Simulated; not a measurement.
Crystal: CrTe2.

```
CELL_PARAMETERS angstrom
3.86326 0.00000 0.00000
-1.93163 3.34568 0.00000
0.00000 0.00000 6.19955
ATOMIC_POSITIONS crystal
Te 0.66667 0.33333 0.74788
Te 0.33333 0.66667 0.25212
Cr 0.00000 0.00000 0.50000
```

The cell is a database's computed one.

| Property | Result |
| --- | --- |
| Program | unnamed code |
| Task | relaxation of cell and atoms |
| Functional | RPBE |
| Dispersion | D4 |
| Potentials or basis | built-in PAW |
| Cutoff | 420 eV (not typed: the program's choice for these potentials) |
| k mesh | 8 × 8 × 5 |
| Occupations | fermi-dirac, width 0.05 eV |
| Spin | collinear spin, ferromagnetic start |
| Starting moments | [0.0, 0.0, 3.0] μB |

At the start: volume 26.71 Å³/atom.

Problem. How do energy, volume and symmetry change on relaxing?

Solution. It ends after 7 steps and the volume is 23.57 Å³/atom (-11.8 %); space group P-3m1 (No. 164, to 0.05 Å); moment 2.40 μB per cell.

The path:
| step | energy change (eV) | largest force (eV/Å) | volume (Å³) |
| --- | --- | --- | --- |
| 1 | 0.0000 | 0.0580 | 80.13 |
| 2 | -0.1316 | 0.3881 | 69.11 |
| 3 | -0.1522 | 0.0169 | 71.35 |
| 4 | -0.1534 | 0.0031 | 70.91 |
| 5 | -0.1541 | 0.0006 | 70.73 |
| 6 | -0.1541 | 0.0001 | 70.70 |
| 7 | -0.1519 | 0.0003 | 70.70 |

Final structure:
```
Te Cr
1.0
     3.72536    0.00000    0.00000
    -1.86268    3.22625    0.00000
     0.00000    0.00000    5.88225
Te Cr
2 1
Direct
  0.66667 0.33333 0.76562
  0.33333 0.66667 0.23438
  0.00000 0.00000 0.50000
```

Caveat: the plane-wave basis is chosen anew once the cell has moved, so the energies of steps on either side of that aren't comparable; a cell with one magnetic atom can't hold antiferromagnetic order, which such compounds often take; the PAW data sets come from PBE, with cores solved anew for the run's functional, which leaves a small shift of forces and pressure.

The RPBE+D4 cell relaxation behind this (3 atoms in its input) needed 18 s (wall time) on 2 threads of AMD EPYC 9R45 (Zen 5), with a peak memory of 0.55 GiB. Launch command: `dft run input.yaml --threads 2 --pin off --max-ram 5632MiB --backend cpu --events-out ev --progress --plain --runs-dir out`. The host was shared, and the program was a development build.
